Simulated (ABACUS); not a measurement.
Input of an ABACUS 3.10.1 run:

run_abacus.py

```python
"""Relaxation by an ASE optimiser with ABACUS as a small file-based calculator."""
import re
import subprocess
import spglib
from ase import Atoms
import numpy as np
from ase.calculators.calculator import Calculator, all_changes
from ase.filters import FrechetCellFilter
from ase.io import read
from ase.optimize import LBFGS
from ase.stress import full_3x3_to_voigt_6_stress
from ase.units import Bohr, GPa

atoms = read("BaF2.cif")
cell, frac, numbers = spglib.standardize_cell((atoms.cell[:], atoms.get_scaled_positions(), atoms.numbers), to_primitive=True, symprec=1e-4)
atoms = Atoms(numbers=numbers, cell=cell, scaled_positions=frac, pbc=True)  # the primitive cell
atoms = atoms[(-atoms.numbers).argsort(kind="stable")]  # ABACUS lists atoms element by element
pseudo = {'Ba': 'Ba_ONCV_PBE-1.2.upf', 'F': 'F_ONCV_PBE-1.2.upf'}
orbital = {}
magmoms = None
kmesh = [5, 5, 5]
params = {
    'suffix': 'BaF2',
    'calculation': 'scf',
    'basis_type': 'pw',
    'pseudo_dir': './',
    'symmetry': 1,
    'dft_functional': 'MGGA_X_R2SCAN+MGGA_C_R2SCAN',
    'ecutwfc': 97,
    'pseudo_rcut': 10,
    'nspin': 1,
    'nbands': 16,
    'ks_solver': 'dav',
    'smearing_method': 'fd',
    'smearing_sigma': 0.00367493,
    'scf_thr': 1e-08,
    'scf_nmax': 100,
    'mixing_type': 'broyden',
    'mixing_beta': 0.7,
    'cal_force': 1,
    'cal_stress': 1,
    'mixing_tau': 1,
    'kpar': 4,
}

def write_input(atoms):
    symbols = atoms.get_chemical_symbols()
    elements = list(dict.fromkeys(symbols))
    lines = ["ATOMIC_SPECIES"] + [f"{e} {atoms.get_masses()[symbols.index(e)]:.4f} {pseudo[e]}" for e in elements]
    if orbital:
        lines += ["", "NUMERICAL_ORBITAL"] + [orbital[e] for e in elements]
    lines += ["", "LATTICE_CONSTANT", f"{1 / Bohr:.10f}", "", "LATTICE_VECTORS"]
    lines += [" ".join(f"{x:.10f}" for x in v) for v in atoms.cell]
    lines += ["", "ATOMIC_POSITIONS", "Direct"]
    for e in elements:
        lines += ["", e, "0.0", str(symbols.count(e))]
        for i, p in enumerate(atoms.get_scaled_positions(wrap=False)):
            if symbols[i] == e:
                mag = "" if magmoms is None else " mag " + " ".join(str(x) for x in (magmoms[i] if isinstance(magmoms[i], list) else [magmoms[i]]))
                lines.append(" ".join(f"{x:.10f}" for x in p) + " 1 1 1" + mag)
    open("STRU", "w").write("\n".join(lines) + "\n")
    open("KPT", "w").write("K_POINTS\n0\nGamma\n%d %d %d 0 0 0\n" % tuple(kmesh))
    open("INPUT", "w").write("INPUT_PARAMETERS\n" + "".join(f"{k:<20s}{v}\n" for k, v in params.items()))

class Abacus(Calculator):
    implemented_properties = ["energy", "free_energy", "forces", "stress"]

    def calculate(self, atoms=None, properties=("energy",), system_changes=all_changes):
        super().calculate(atoms, properties, system_changes)
        write_input(self.atoms)
        subprocess.run(['mpirun', '-np', '4', 'abacus'], check=True)
        log = open("OUT.BaF2/running_scf.log").read()
        if "charge density convergence is achieved" not in log:
            raise RuntimeError("SCF not converged")
        rows = lambda title, n: np.array([l.split()[-3:] for l in log.split(title)[-1].split("\n")[2:2 + n]], float)
        energy = float(re.findall(r"FINAL_ETOT_IS (\S+)", log)[-1])
        stress = -rows("TOTAL-STRESS", 3) / 10 * GPa  # ABACUS prints kbar, compression positive
        self.results = dict(energy=energy, free_energy=energy, forces=rows("TOTAL-FORCE", len(self.atoms)), stress=full_3x3_to_voigt_6_stress(stress))

atoms.calc = Abacus()
opt = LBFGS(FrechetCellFilter(atoms), logfile="opt.log", trajectory="relax.traj")
print("optimiser converged:", opt.run(fmax=0.02, steps=60))
```

File BaF2.cif:

```cif
data_BaF2
_cell_length_a 6.20010000
_cell_length_b 6.20010000
_cell_length_c 6.20010000
_cell_angle_alpha 90.00000000
_cell_angle_beta 90.00000000
_cell_angle_gamma 90.00000000
_space_group_name_H-M_alt 'Fm-3m'
_space_group_name_Hall '-F 4 2 3'
_space_group_IT_number 225
loop_
_space_group_symop_operation_xyz
'x,y,z'
'-x,-y,-z'
'-y,x,z'
'y,-x,-z'
'-x,-y,z'
'x,y,-z'
'y,-x,z'
'-y,x,-z'
'x,-y,-z'
'-x,y,z'
'-y,-x,-z'
'y,x,z'
'-x,y,-z'
'x,-y,z'
'y,x,-z'
'-y,-x,z'
'z,x,y'
'-z,-x,-y'
'z,-y,x'
'-z,y,-x'
'z,-x,-y'
'-z,x,y'
'z,y,-x'
'-z,-y,x'
'-z,x,-y'
'z,-x,y'
'-z,-y,-x'
'z,y,x'
'-z,-x,y'
'z,x,-y'
'-z,y,x'
'z,-y,-x'
'y,z,x'
'-y,-z,-x'
'x,z,-y'
'-x,-z,y'
'-y,z,-x'
'y,-z,x'
'-x,z,y'
'x,-z,-y'
'-y,-z,x'
'y,z,-x'
'-x,-z,-y'
'x,z,y'
'y,-z,-x'
'-y,z,x'
'x,-z,y'
'-x,z,-y'
'x,y+1/2,z+1/2'
'-x,-y+1/2,-z+1/2'
'-y,x+1/2,z+1/2'
'y,-x+1/2,-z+1/2'
'-x,-y+1/2,z+1/2'
'x,y+1/2,-z+1/2'
'y,-x+1/2,z+1/2'
'-y,x+1/2,-z+1/2'
'x,-y+1/2,-z+1/2'
'-x,y+1/2,z+1/2'
'-y,-x+1/2,-z+1/2'
[... 41 lines left out ...]
'-x+1/2,-y,z+1/2'
'x+1/2,y,-z+1/2'
'y+1/2,-x,z+1/2'
'-y+1/2,x,-z+1/2'
'x+1/2,-y,-z+1/2'
'-x+1/2,y,z+1/2'
'-y+1/2,-x,-z+1/2'
'y+1/2,x,z+1/2'
'-x+1/2,y,-z+1/2'
'x+1/2,-y,z+1/2'
'y+1/2,x,-z+1/2'
'-y+1/2,-x,z+1/2'
'z+1/2,x,y+1/2'
'-z+1/2,-x,-y+1/2'
'z+1/2,-y,x+1/2'
'-z+1/2,y,-x+1/2'
'z+1/2,-x,-y+1/2'
'-z+1/2,x,y+1/2'
'z+1/2,y,-x+1/2'
'-z+1/2,-y,x+1/2'
'-z+1/2,x,-y+1/2'
'z+1/2,-x,y+1/2'
'-z+1/2,-y,-x+1/2'
'z+1/2,y,x+1/2'
'-z+1/2,-x,y+1/2'
'z+1/2,x,-y+1/2'
'-z+1/2,y,x+1/2'
'z+1/2,-y,-x+1/2'
'y+1/2,z,x+1/2'
'-y+1/2,-z,-x+1/2'
'x+1/2,z,-y+1/2'
'-x+1/2,-z,y+1/2'
'-y+1/2,z,-x+1/2'
'y+1/2,-z,x+1/2'
'-x+1/2,z,y+1/2'
'x+1/2,-z,-y+1/2'
'-y+1/2,-z,x+1/2'
'y+1/2,z,-x+1/2'
'-x+1/2,-z,-y+1/2'
'x+1/2,z,y+1/2'
'y+1/2,-z,-x+1/2'
'-y+1/2,z,x+1/2'
'x+1/2,-z,y+1/2'
'-x+1/2,z,-y+1/2'
'x+1/2,y+1/2,z'
'-x+1/2,-y+1/2,-z'
'-y+1/2,x+1/2,z'
'y+1/2,-x+1/2,-z'
'-x+1/2,-y+1/2,z'
'x+1/2,y+1/2,-z'
'y+1/2,-x+1/2,z'
'-y+1/2,x+1/2,-z'
'x+1/2,-y+1/2,-z'
'-x+1/2,y+1/2,z'
'-y+1/2,-x+1/2,-z'
'y+1/2,x+1/2,z'
'-x+1/2,y+1/2,-z'
'x+1/2,-y+1/2,z'
'y+1/2,x+1/2,-z'
'-y+1/2,-x+1/2,z'
'z+1/2,x+1/2,y'
'-z+1/2,-x+1/2,-y'
'z+1/2,-y+1/2,x'
'-z+1/2,y+1/2,-x'
'z+1/2,-x+1/2,-y'
'-z+1/2,x+1/2,y'
'z+1/2,y+1/2,-x'
'-z+1/2,-y+1/2,x'
'-z+1/2,x+1/2,-y'
'z+1/2,-x+1/2,y'
'-z+1/2,-y+1/2,-x'
'z+1/2,y+1/2,x'
'-z+1/2,-x+1/2,y'
'z+1/2,x+1/2,-y'
'-z+1/2,y+1/2,x'
'z+1/2,-y+1/2,-x'
'y+1/2,z+1/2,x'
'-y+1/2,-z+1/2,-x'
'x+1/2,z+1/2,-y'
'-x+1/2,-z+1/2,y'
'-y+1/2,z+1/2,-x'
'y+1/2,-z+1/2,x'
'-x+1/2,z+1/2,y'
'x+1/2,-z+1/2,-y'
'-y+1/2,-z+1/2,x'
'y+1/2,z+1/2,-x'
'-x+1/2,-z+1/2,-y'
'x+1/2,z+1/2,y'
'y+1/2,-z+1/2,-x'
'-y+1/2,z+1/2,x'
'x+1/2,-z+1/2,y'
'-x+1/2,z+1/2,-y'
loop_
_atom_site_label
_atom_site_type_symbol
_atom_site_symmetry_multiplicity
_atom_site_Wyckoff_symbol
_atom_site_fract_x
_atom_site_fract_y
_atom_site_fract_z
_atom_site_occupancy
Ba1 Ba 4 a 0.0000000000 0.0000000000 0.0000000000 1
F1 F 8 c 0.2500000000 0.2500000000 0.7500000000 1
```

Potentials or basis: SG15 ONCV 1.2 PBE, plane waves.

Launch:

```console
$ OMP_NUM_THREADS=1 python run_abacus.py > log
```

Problem. Predict the relaxed cell.

Solution. a = 4.375 Å, b = 4.375 Å, c = 4.375 Å, α = 60.00°, β = 60.00°, γ = 60.00°.

Problem. Estimate the space group after relaxing (to 0.05 Å).

Solution. Fm-3m (No. 225).

Problem. Predict the band gap on the k mesh.

Solution. 7.39 eV, indirect (least direct gap 7.49 eV).

Final structure:
```
CELL_PARAMETERS angstrom
0.00000 3.09338 3.09338
3.09338 0.00000 3.09338
3.09338 3.09338 0.00000
ATOMIC_POSITIONS crystal
Ba 0.00000 0.00000 0.00000
F 0.75000 0.75000 0.75000
F 0.25000 0.25000 0.25000
```

Caveat: the potentials were made for another functional, which shifts forces and pressure; spin-orbit coupling is left out, which moves the levels of the heavy elements; an odd mesh through Γ misses points on the zone boundary, where band edges often lie.

Time and hardware: the r2SCAN cell relaxation behind this (3 atoms in its input) took 1.9 min (wall time) on 4 MPI ranks of Intel Xeon Platinum 8259CL (Skylake/Cascade Lake). The host was shared with other jobs, which can slow a run.
